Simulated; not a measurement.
# Ni3Te2: properties at the relaxed cell

One table from this session's results is given with a row withheld; the runs are named, their logs left out.

Computed with an electronic-structure code (DFT PBE, scalar-relativistic, plane waves, PAW, unless a step's input says otherwise).

## The structure to begin with

It takes space group P2_1/m (No. 11, monoclinic). The conventional cell has a = 6.129 Å, b = 3.818 Å, c = 7.574 Å, α = 90.00°, β = 91.44°, γ = 90.00°. Around Ni (site symmetry m) lie 4 Ni at 2.60 to 2.64 Å and 5 Te at 2.61 to 2.70 Å. Ni (site symmetry m) is surrounded by 4 Te at 2.51 to 2.58 Å and 5 Ni at 2.61 to 2.68 Å. Ni (site symmetry m) is surrounded by 4 Te at 2.55 to 2.63 Å and 7 Ni at 2.60 to 2.73 Å. Te (site symmetry m) is surrounded by 7 Ni at 2.56 to 2.70 Å. Te (site symmetry m) has 6 Ni at 2.51 to 2.66 Å as nearest neighbours.

As a file:

```
CELL_PARAMETERS angstrom
6.12937 0.00000 -0.01502
0.00000 3.81848 0.00000
-0.17210 0.00000 7.57242
ATOMIC_POSITIONS crystal
Ni 0.28838 0.75000 0.63469
Ni 0.71162 0.25000 0.36531
Ni 0.99289 0.75000 0.87595
Ni 0.00711 0.25000 0.12405
Ni 0.00908 0.75000 0.37137
Ni 0.99092 0.25000 0.62863
Te 0.71260 0.75000 0.61691
Te 0.28740 0.25000 0.38309
Te 0.72282 0.75000 0.12047
Te 0.27718 0.25000 0.87953
```

This cell was relaxed beforehand with the same method: volume 17.72 Å³/atom, gap on the mesh none (metal).

The first run:

The input, input.yaml:

```yaml
crystal:
  lattice:
    - [6.0674525756, 0.0, -0.014869631]
    - [0.0, 3.7799053907, 0.0]
    - [-0.1703599651, 0.0, 7.4959297355]
  atoms:
    - { symbol: Ni, position: [0.2883798324, 0.75, 0.6346949337] }
    - { symbol: Ni, position: [0.7116201676, 0.25, 0.3653050663] }
    - { symbol: Ni, position: [0.9928890301, 0.75, 0.8759505087] }
    - { symbol: Ni, position: [0.0071109699, 0.25, 0.1240494913] }
    - { symbol: Ni, position: [0.0090846563, 0.75, 0.3713655928] }
    - { symbol: Ni, position: [0.9909153437, 0.25, 0.6286344072] }
    - { symbol: Te, position: [0.7125981152, 0.75, 0.6169062924] }
    - { symbol: Te, position: [0.2874018848, 0.25, 0.3830937076] }
    - { symbol: Te, position: [0.72282388, 0.75, 0.1204737064] }
    - { symbol: Te, position: [0.27717612, 0.25, 0.8795262936] }
basis:
  ecutwfc: 420
kpoints:
  mp_grid: { grid: [6, 10, 6] }
hamiltonian:
  xc: pbe
scf:
  occupations: { method: gaussian, width: 0.1 }
output:
  forces: true
  stress: true
  eigenvalues: true
relax:
  adjacent_minimum: "off"
  f_tol: 0.01
  max_steps: 30
  cell: { stress_tol: 0.1, fix: [volume] }
```

Run with:

```sh
dft run input.yaml --threads 8 --pin off --max-ram 22528MiB --backend cpu --events-out ev --progress --plain --runs-dir out
```

Among the steps run: Point at V/V0 = 0.97; Volume × 1.03; The cell scaled to 0.94 of its volume; The cell scaled to 1.06 of its volume; Volume × 0.91; Point at V/V0 = 1.10; The cell scaled to 0.88 of its volume.

One of the session's tables, all rows but one given; the rest of the session is left out.

It belongs to the step «Equation of state». 

```
volume (Å³/atom)  energy above the lowest point (meV/atom)  pressure (GPa)
          15.596                                      77.4           13.69
          16.127                                      39.9            9.09
          16.659                                      16.2            5.35
          17.191                                       3.7            2.35
          17.722                                       0.0           -0.02
          18.254                                       3.3           -1.85
          18.786                                         ?               ?
          19.494                                      29.1           -4.51
```

Estimate the missing values for volume (Å³/atom) = 18.786.

Worked estimate for «energy above the lowest point (meV/atom)». A straight line through the neighbours (18.254, 3.3) and (19.494, 29.1) gives 3.3 + (29.1 − 3.3) × (18.786 − 18.254) / (19.494 − 18.254) = 14.4; a parabola fitted to 3 rows on both sides gives 11.3.

**Answer.** energy above the lowest point (meV/atom): 11.8; pressure (GPa): -3.23. In «energy above the lowest point (meV/atom)» the line misses by +2.6 and the parabola by -0.5.

Caveats from the session: The final runs have no spin polarisation, so no magnetic state was tried and one may lie lower.

Wall times with 10 atoms in the input, where recorded: PBE fixed-volume relaxation (7 runs), 62 to 93 s each; PBE cell relaxation, 1.7 min. They ran on 8 threads (processor not recorded). The times give a sense of scale, and aren't a controlled comparison. The program was a development build.
